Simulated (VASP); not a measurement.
# CsBr (Pm-3m) in VASP: further runs

One crystal, CsBr, is run at these levels: PBE; tasks: single point.

All numbers are computed with VASP 6.6.1; they aren't measurements. Logs are shortened: lines on timing, memory, paths and dates and some standing lists are left out, and cuts for length are marked.

## (1) The structure

It takes space group Pm-3m (No. 221, cubic). The conventional cell has a = 4.326 Å, b = 4.326 Å, c = 4.326 Å, α = 90.00°, β = 90.00°, γ = 90.00°. Around Cs (site symmetry m-3m) lie 8 Br at 3.75 Å. Br (site symmetry m-3m) is surrounded by 8 Cs at 3.75 Å.

The cell comes from a database or a generator and needn't be the stable form of this composition.

## (2) Single point, PBE

INCAR

```
SYSTEM = CsBr
PREC     = Accurate       ! precision mode
ENCUT    = 400            ! plane-wave cutoff, eV
EDIFF    = 1E-6           ! SCF threshold, eV
ISMEAR   = 0              ! smearing method
SIGMA    = 0.05           ! smearing width, eV
LREAL    = .FALSE.        ! projectors in reciprocal space
LASPH    = .TRUE.         ! aspherical terms in the spheres
NELM     = 100            ! most SCF steps
ALGO     = Normal         ! electronic algorithm
ISIF     = 2              ! what is computed and relaxed
LWAVE    = .FALSE.        ! write WAVECAR
LCHARG   = .FALSE.        ! write CHGCAR
GGA      = PE             ! functional
ADDGRID  = .FALSE.
```

KPOINTS

```
regular mesh
0
G
  5 5 5
  0 0 0
```

POSCAR

```
CsBr
1.0
    4.3256222200      0.0000000000      0.0000000000
    0.0000000000      4.3256222200      0.0000000000
    0.0000000000      0.0000000000      4.3256222200
Cs Br
1 1
Direct
    0.0000000000      0.0000000000      0.0000000000
    0.5000000000      0.5000000000      0.5000000000
```

Potentials or basis: VASP PAW PBE potentials, release 64 (Cs_sv, Br).

The run is started by

```console
cat potpaw_PBE.64/Cs_sv/POTCAR potpaw_PBE.64/Br/POTCAR > POTCAR
mpirun -np 1 vasp_std > vasp.out
```

OUTCAR:

```text
SYSTEM = CsBr
   PREC = Accurate
   ENCUT = 400
   EDIFF = 1E-6
   ISMEAR = 0
   LREAL = .FALSE.
   LASPH = .TRUE.
   NELM = 100
   ISIF = 2
   GGA = PE

 Found     10 irreducible k-points:

 Following reciprocal coordinates:
            Coordinates               Weight
  0.000000  0.000000  0.000000      1.000000
  0.200000  0.000000  0.000000      6.000000
  0.400000  0.000000  0.000000      6.000000
  0.200000  0.200000  0.000000     12.000000
  0.400000  0.200000  0.000000     24.000000
  0.400000  0.400000  0.000000     12.000000
   k-points           NKPTS =     10   k-points in BZ     NKDIM =     10   number of bands    NBANDS=     12
   number of dos      NEDOS =    301   number of ions     NIONS =      2
   total plane-waves  NPLWV =  21952
   dimension x,y,z NGX =    28 NGY =   28 NGZ =   28
   dimension x,y,z NGXF=    56 NGYF=   56 NGZF=   56
   ions per type =               1   1
   NGX,Y,Z   is equivalent  to a cutoff of  10.76, 10.76, 10.76 a.u.
   NGXF,Y,Z  is equivalent  to a cutoff of  21.52, 21.52, 21.52 a.u.
 SYSTEM =  CsBr
   PREC   = accura    normal or accurate (medium, high low for compatibility)
   ISTART =      0    job   : 0-new  1-cont  2-samecut
   ICHARG =      2    charge: 1-file 2-atom 10-const
   ISPIN  =      1    spin polarized calculation?
   LNONCOLLINEAR =      F non collinear calculations
   LSORBIT =      F    spin-orbit coupling
   LASPH  =      T    aspherical Exc in radial PAW
   ENCUT  =  400.0 eV  29.40 Ry    5.42 a.u.   7.05  7.05  7.05*2*pi/ulx,y,z
   NELM   =    100;   NELMIN=  2; NELMDL= -5     # of ELM steps
   EDIFF  = 0.1E-05   stopping-criterion for ELM
   LREAL  =      F    real-space projection
   EDIFFG = 0.1E-04   stopping-criterion for IOM
   NSW    =      0    number of steps for IOM
   IBRION =     -1    ionic relax: 0-MD 1-quasi-New 2-CG
   NFREE  =      0    steps in history (QN), initial steepest desc. (CG)
   ISIF   =      2    stress and relaxation
   ISYM   =      2    0-nonsym 1-usesym 2-fastsym
   POTIM  = 0.5000    time-step for ionic-motion
   TEBEG  =    0.0;   TEEND  =   0.0 temperature during run
   PSTRESS=    0.0 pullay stress
   NELECT =      16.0000    total number of electrons
   NUPDOWN=      -1.0000    fix difference up-down
   EMIN   =  10.00;   EMAX   =-10.00  energy-range for DOS
   EFERMI =   0.00;   METHOD = LEGACY
   ISMEAR =     0;   SIGMA  =   0.05  broadening in eV -4-tet -1-fermi 0-gaus
   EFERMI_NEDOS =   21; number of points for ismear=-14 and -15
   IALGO  =     38    algorithm
   IMIX   =      4    mixing-type and parameters
     AMIX     =   0.40;   BMIX     =  1.00
     AMIX_MAG =   1.60;   BMIX_MAG =  1.00
  volume/ion in A,a.u.               =      40.47       273.09
  Fermi-wavevector in a.u.,A,eV,Ry     =   0.953673  1.802181 12.374397  0.909493
  Thomas-Fermi vector in A             =   2.082350
   LORBIT       =      0    0 simple, 1 ext, 2 COOP (PROOUT), +10 PAW based schemes
   GGA     = PE    functional components
   LHFCALC =     F    Hartree Fock is set to
   AEXX    =    0.0000 exact exchange contribution
   IVDW    =     0    specifies the selected vdW correction
   LEPSILON=     F    determine dielectric tensor
   LRPA    =     F    only Hartree local field effects (RPA)
 non-spin polarized calculation
 Gauss-broadening in eV      SIGMA  =   0.05
  energy-cutoff  :      400.00
  volume of cell :       80.94
 maximum number of plane-waves:      1480
   NGX = 15   NGY = 15   NGZ = 15

 number of electron      16.0000003 magnetization

 Free energy of the ion-electron system (eV)
  ---------------------------------------------------
  ext. energy  EPLUGINS =         0.00000000
  ---------------------------------------------------
  free energy    TOTEN  =        -6.01612874 eV

  energy without entropy =       -6.01612874  energy(sigma->0) =       -6.01612874

 E-fermi :  -0.2036     XC(G=0):  -7.9524

 val. band max:       -0.4384792059   @ k =   0.0000   0.0000   0.0000
 cond. band min:       3.9788159610   @ k =   0.0000   0.0000   0.0000
 fundamental gap:      4.4172951669
 Fermi energy:        -0.2035860964

 k-point     1 :       0.0000    0.0000    0.0000
  band No.  band energies     occupation
      1     -20.2493      2.00000
      2     -12.7670      2.00000
      3      -6.8548      2.00000
      4      -6.8548      2.00000
      5      -6.8548      2.00000
      6      -0.4385      2.00000
      7      -0.4385      2.00000
      8      -0.4385      2.00000
      9       3.9788      0.00000
     10       4.5075      0.00000
     11       4.5075      0.00000
     12       8.6021      0.00000

 k-point     2 :       0.2000    0.0000    0.0000
  band No.  band energies     occupation
      1     -20.2329      2.00000
      2     -12.7702      2.00000
      3      -6.9906      2.00000
      4      -6.8223      2.00000
      5      -6.8223      2.00000
      6      -0.9608      2.00000
      7      -0.5022      2.00000
      8      -0.5022      2.00000
      9       4.7541      0.00000
     10       4.8532      0.00000
     11       5.3222      0.00000
     12       8.4168      0.00000

 k-point     3 :       0.4000    0.0000    0.0000
  band No.  band energies     occupation
      1     -20.2062      2.00000
      2     -12.7773      2.00000
      3      -7.1873      2.00000
      4      -6.7684      2.00000
      5      -6.7684      2.00000
      6      -1.6075      2.00000
      7      -0.6094      2.00000
      8      -0.6094      2.00000
      9       5.3348      0.00000
     10       6.3989      0.00000
     11       6.8822      0.00000
     12       8.1882      0.00000

 k-point     4 :       0.2000    0.2000    0.0000
  band No.  band energies     occupation
      1     -20.2174      2.00000
      2     -12.7600      2.00000
      3      -7.0530      2.00000
      4      -6.9294      2.00000
      5      -6.7938      2.00000
      6      -1.0730      2.00000
      7      -0.6847      2.00000
      8      -0.5207      2.00000
      9       5.1495      0.00000
     10       5.3204      0.00000
     11       5.8397      0.00000
     12       7.7775      0.00000

 k-point     5 :       0.4000    0.2000    0.0000
  band No.  band energies     occupation
      1     -20.1919      2.00000
      2     -12.7446      2.00000
      3      -7.2444      2.00000
      4      -6.9914      2.00000
      5      -6.7467      2.00000
      6      -1.3957      2.00000
      7      -0.7700      2.00000
      8      -0.5557      2.00000
      9       5.4652      0.00000
     10       5.9966      0.00000
     11       6.9802      0.00000
     12       7.5647      0.00000

 k-point     6 :       0.4000    0.4000    0.0000
  band No.  band energies     occupation
      1     -20.1685      2.00000
      2     -12.6905      2.00000
      3      -7.3501      2.00000
      4      -7.3053      2.00000
      5      -6.7110      2.00000
      6      -1.0975      2.00000
      7      -0.9621      2.00000
      8      -0.4651      2.00000
      9       4.9971      0.00000
     10       5.3122      0.00000
     11       6.8934      0.00000
     12       7.1306      0.00000

 [... further k-points ...]

------------------------ aborting loop because EDIFF is reached ----------------------------------------

  FORCE on cell =-STRESS in cart. coord.  units (eV):
  Direction    XX          YY          ZZ          XY          YZ          ZX
  --------------------------------------------------------------------------------------
  -------------------------------------------------------------------------------------
  Total        0.3124524      0.3124524      0.3124524     -0.0000000      0.0000000      0.0000000
  in kB        6.1851270      6.1851270      6.1851270     -0.0000000      0.0000000      0.0000000
  external PRESSURE =       6.1851270 kB  Pullay stress =       0.0000000 kB

 VOLUME and BASIS-vectors are now :
 -----------------------------------------------------------------------------
  energy-cutoff  :      400.00
  volume of cell :       80.94
      direct lattice vectors                 reciprocal lattice vectors
     4.325622220  0.000000000  0.000000000     0.231180614  0.000000000  0.000000000
     0.000000000  4.325622220  0.000000000     0.000000000  0.231180614  0.000000000
     0.000000000  0.000000000  4.325622220     0.000000000  0.000000000  0.231180614

 POSITION                                       TOTAL-FORCE (eV/Angst)
 -----------------------------------------------------------------------------------
      0.00000      0.00000      0.00000         0.000000      0.000000      0.000000
      2.16281      2.16281      2.16281         0.000000      0.000000      0.000000
 -----------------------------------------------------------------------------------
    total drift:                                0.000000      0.000000      0.000000

  FREE ENERGIE OF THE ION-ELECTRON SYSTEM (eV)
  ---------------------------------------------------
  free  energy   TOTEN  =        -6.0161287390 eV

  energy  without entropy=       -6.0161287390  energy(sigma->0) =       -6.01612874
```

It took 6.1 s on 1 thread of AMD EPYC 7R13 (Zen 3), shared host; peak memory 0.12 GiB.

The run converged, but some of its settings lie outside the range that counts as converged, so its numbers aren't taken as properties of the crystal.

What came out:

```yaml
Free_energy: -6.0161 eV
Pressure: 0.6 GPa
Band_gap_on_the_k_mesh: 4.42 eV, direct
```

Caveat: spin-orbit coupling is left out, which moves the levels of the heavy elements.

## (3) Single point, PBE

Changes to INCAR since step 2:

```diff
@@ -2,3 +2,3 @@
 PREC     = Accurate       ! precision mode
-ENCUT    = 400            ! plane-wave cutoff, eV
+ENCUT    = 500            ! plane-wave cutoff, eV
 EDIFF    = 1E-6           ! SCF threshold, eV
```

KPOINTS is that of step 2.

POSCAR is that of step 2.

Potentials or basis: VASP PAW PBE potentials, release 64 (Cs_sv, Br).

The run is started by

```console
cat potpaw_PBE.64/Cs_sv/POTCAR potpaw_PBE.64/Br/POTCAR > POTCAR
mpirun -np 1 vasp_std > vasp.out
```

OUTCAR:

```text
SYSTEM = CsBr
   PREC = Accurate
   ENCUT = 500
   EDIFF = 1E-6
   ISMEAR = 0
   LREAL = .FALSE.
   LASPH = .TRUE.
   NELM = 100
   ISIF = 2
   GGA = PE

 Found     10 irreducible k-points:

 Following reciprocal coordinates:
            Coordinates               Weight
  0.000000  0.000000  0.000000      1.000000
  0.200000  0.000000  0.000000      6.000000
  0.400000  0.000000  0.000000      6.000000
  0.200000  0.200000  0.000000     12.000000
  0.400000  0.200000  0.000000     24.000000
  0.400000  0.400000  0.000000     12.000000
   k-points           NKPTS =     10   k-points in BZ     NKDIM =     10   number of bands    NBANDS=     12
[... 170 lines left out ...]
  --------------------------------------------------------------------------------------
  -------------------------------------------------------------------------------------
  Total        0.3259922      0.3259922      0.3259922     -0.0000000      0.0000000     -0.0000000
  in kB        6.4531547      6.4531547      6.4531547     -0.0000000      0.0000000     -0.0000000
  external PRESSURE =       6.4531547 kB  Pullay stress =       0.0000000 kB

 VOLUME and BASIS-vectors are now :
 -----------------------------------------------------------------------------
  energy-cutoff  :      500.00
  volume of cell :       80.94
      direct lattice vectors                 reciprocal lattice vectors
     4.325622220  0.000000000  0.000000000     0.231180614  0.000000000  0.000000000
     0.000000000  4.325622220  0.000000000     0.000000000  0.231180614  0.000000000
     0.000000000  0.000000000  4.325622220     0.000000000  0.000000000  0.231180614

 POSITION                                       TOTAL-FORCE (eV/Angst)
 -----------------------------------------------------------------------------------
      0.00000      0.00000      0.00000         0.000000      0.000000      0.000000
      2.16281      2.16281      2.16281         0.000000      0.000000      0.000000
 -----------------------------------------------------------------------------------
    total drift:                                0.000000      0.000000     -0.000000

  FREE ENERGIE OF THE ION-ELECTRON SYSTEM (eV)
  ---------------------------------------------------
  free  energy   TOTEN  =        -6.0165106717 eV

  energy  without entropy=       -6.0165106717  energy(sigma->0) =       -6.01651067
```

OSZICAR:

```text
N       E                     dE             d eps       ncg     rms          rms(c)
DAV:   1     0.975084261042E+02    0.97508E+02   -0.63168E+03   240   0.107E+03
DAV:   2     0.708355945193E+00   -0.96800E+02   -0.89136E+02   360   0.180E+02
DAV:   3    -0.621768496322E+01   -0.69260E+01   -0.69017E+01   304   0.547E+01
DAV:   4    -0.628616936544E+01   -0.68484E-01   -0.68472E-01   272   0.637E+00
DAV:   5    -0.628672938485E+01   -0.56002E-03   -0.55994E-03   308   0.576E-01    0.180E+00
DAV:   6    -0.605172650650E+01    0.23500E+00   -0.35474E-01   264   0.307E+00    0.110E+00
DAV:   7    -0.601331741754E+01    0.38409E-01   -0.17925E-01   300   0.221E+00    0.591E-01
DAV:   8    -0.601608100226E+01   -0.27636E-02   -0.11731E-02   276   0.786E-01    0.942E-02
DAV:   9    -0.601644374239E+01   -0.36274E-03   -0.21664E-03   272   0.288E-01    0.773E-02
DAV:  10    -0.601650531342E+01   -0.61571E-04   -0.14903E-04   288   0.103E-01    0.116E-02
DAV:  11    -0.601651074338E+01   -0.54300E-05   -0.32845E-05   284   0.363E-02    0.447E-03
DAV:  12    -0.601651067171E+01    0.71669E-07   -0.63682E-06   288   0.162E-02
   1 F= -.60165107E+01 E0= -.60165107E+01  d E =-.181933E-12
```

It took 9.7 s on 1 thread of AMD EPYC 7R13 (Zen 3), shared host; peak memory 0.14 GiB.

The run converged, but some of its settings lie outside the range that counts as converged, so its numbers aren't taken as properties of the crystal.

Results:

- Free energy: -6.0165 eV
- Pressure: 0.6 GPa
- Band gap on the k mesh: 4.42 eV, direct

Caveat: spin-orbit coupling is left out, which moves the levels of the heavy elements.

## (4) Single point, PBE

Changes to INCAR since step 3:

```diff
@@ -2,3 +2,3 @@
 PREC     = Accurate       ! precision mode
-ENCUT    = 500            ! plane-wave cutoff, eV
+ENCUT    = 200            ! plane-wave cutoff, eV
 EDIFF    = 1E-6           ! SCF threshold, eV
```

KPOINTS

```
regular mesh
0
G
  8 8 8
  0 0 0
```

POSCAR is that of step 3.

Potentials or basis: VASP PAW PBE potentials, release 64 (Cs_sv, Br).

The run is started by

```console
cat potpaw_PBE.64/Cs_sv/POTCAR potpaw_PBE.64/Br/POTCAR > POTCAR
mpirun -np 1 vasp_std > vasp.out
```

OUTCAR:

```text
SYSTEM = CsBr
   PREC = Accurate
   ENCUT = 200
   EDIFF = 1E-6
   ISMEAR = 0
   LREAL = .FALSE.
   LASPH = .TRUE.
   NELM = 100
   ISIF = 2
   GGA = PE

 Found     35 irreducible k-points:

 Following reciprocal coordinates:
            Coordinates               Weight
  0.000000  0.000000  0.000000      1.000000
  0.125000  0.000000  0.000000      6.000000
  0.250000  0.000000  0.000000      6.000000
  0.375000  0.000000  0.000000      6.000000
  0.500000  0.000000  0.000000      3.000000
  0.125000  0.125000  0.000000     12.000000
   k-points           NKPTS =     35   k-points in BZ     NKDIM =     35   number of bands    NBANDS=     12
[... 170 lines left out ...]
  --------------------------------------------------------------------------------------
  -------------------------------------------------------------------------------------
  Total       -0.2320415     -0.2320415     -0.2320415     -0.0000000     -0.0000000     -0.0000000
  in kB       -4.5933600     -4.5933600     -4.5933600     -0.0000000     -0.0000000     -0.0000000
  external PRESSURE =      -4.5933600 kB  Pullay stress =       0.0000000 kB

 VOLUME and BASIS-vectors are now :
 -----------------------------------------------------------------------------
  energy-cutoff  :      200.00
  volume of cell :       80.94
      direct lattice vectors                 reciprocal lattice vectors
     4.325622220  0.000000000  0.000000000     0.231180614  0.000000000  0.000000000
     0.000000000  4.325622220  0.000000000     0.000000000  0.231180614  0.000000000
     0.000000000  0.000000000  4.325622220     0.000000000  0.000000000  0.231180614

 POSITION                                       TOTAL-FORCE (eV/Angst)
 -----------------------------------------------------------------------------------
      0.00000      0.00000      0.00000         0.000000      0.000000      0.000000
      2.16281      2.16281      2.16281         0.000000      0.000000      0.000000
 -----------------------------------------------------------------------------------
    total drift:                                0.000000      0.000000      0.000000

  FREE ENERGIE OF THE ION-ELECTRON SYSTEM (eV)
  ---------------------------------------------------
  free  energy   TOTEN  =        -6.0077352852 eV

  energy  without entropy=       -6.0077352852  energy(sigma->0) =       -6.00773529
```

OSZICAR:

```text
N       E                     dE             d eps       ncg     rms          rms(c)
DAV:   1     0.585119395161E+02    0.58512E+02   -0.38902E+03   840   0.546E+02
DAV:   2    -0.250183430264E+01   -0.61014E+02   -0.57882E+02  1188   0.134E+02
DAV:   3    -0.624154414395E+01   -0.37397E+01   -0.37304E+01  1028   0.377E+01
DAV:   4    -0.626973147661E+01   -0.28187E-01   -0.28179E-01   992   0.394E+00
DAV:   5    -0.627002801145E+01   -0.29653E-03   -0.29650E-03  1048   0.362E-01    0.232E+00
DAV:   6    -0.604059305318E+01    0.22943E+00   -0.34040E-01   940   0.298E+00    0.157E+00
DAV:   7    -0.600427251501E+01    0.36321E-01   -0.18497E-01  1032   0.222E+00    0.720E-01
DAV:   8    -0.600728781847E+01   -0.30153E-02   -0.11934E-02   972   0.730E-01    0.910E-02
DAV:   9    -0.600768560528E+01   -0.39779E-03   -0.22686E-03  1004   0.290E-01    0.938E-02
DAV:  10    -0.600773189502E+01   -0.46290E-04   -0.14191E-04   976   0.916E-02    0.141E-02
DAV:  11    -0.600773577222E+01   -0.38772E-05   -0.40639E-05   980   0.355E-02    0.488E-03
DAV:  12    -0.600773528520E+01    0.48702E-06   -0.67739E-06  1016   0.155E-02
   1 F= -.60077353E+01 E0= -.60077353E+01  d E =-.730733E-13
```

stdout:

```text
POSCAR found type information on POSCAR CsBr
 POSCAR found :  2 types and       2 ions
 scaLAPACK will be used
 LDA part: xc-table for (Slater+PW92), standard interpolation
 POSCAR, INCAR and KPOINTS ok, starting setup
 FFT: planning ... GRIDC
 FFT: planning ... GRID_SOFT
 FFT: planning ... GRID
 WAVECAR not read
 entering main loop
```

Wall time 7.4 s (1 thread of AMD EPYC 7R13 (Zen 3), shared host); peak memory 0.09 GiB.

The run converged, but a check on its numbers failed (symmetry, net force, bounds or a known fault of this set-up), so they aren't taken as properties of the crystal.

Caveat: the cutoff lies under the usual one of these potentials, so the numbers hold a large basis-set error; spin-orbit coupling is left out, which moves the levels of the heavy elements.

## (5) Single point, PBE

Changes to INCAR since step 4:

```diff
@@ -2,3 +2,3 @@
 PREC     = Accurate       ! precision mode
-ENCUT    = 200            ! plane-wave cutoff, eV
+ENCUT    = 900            ! plane-wave cutoff, eV
 EDIFF    = 1E-6           ! SCF threshold, eV
```

KPOINTS

```
regular mesh
0
G
  4 4 4
  0 0 0
```

POSCAR is that of step 4.

The run is started by

```console
cat potpaw_PBE.64/Cs_sv/POTCAR potpaw_PBE.64/Br/POTCAR > POTCAR
mpirun -np 1 vasp_std > vasp.out
```

It took 20 s on 1 thread of AMD EPYC 7R13 (Zen 3), shared host; peak memory 0.22 GiB.

These settings aren't checked as converged: the numbers below hold their error.

Results:

```
Free energy            : -6.0153 eV
Pressure               : 0.7 GPa
Band gap on the k mesh : 4.41 eV, indirect (least direct gap 4.42 eV)
```

Caveat: spin-orbit coupling is left out, which moves the levels of the heavy elements.

## (6) The reference run

An earlier run on the cell as given: functional PBE; potentials or basis VASP PAW PBE potentials, release 64 (Cs_sv, Br); cutoff 520 eV; k mesh 6 × 6 × 6; occupations fermi-dirac, width 0.05 eV; no spin polarisation.

* Pressure: 0.6 GPa
* Band gap on the k mesh: 4.41 eV, indirect (least direct gap 4.42 eV)
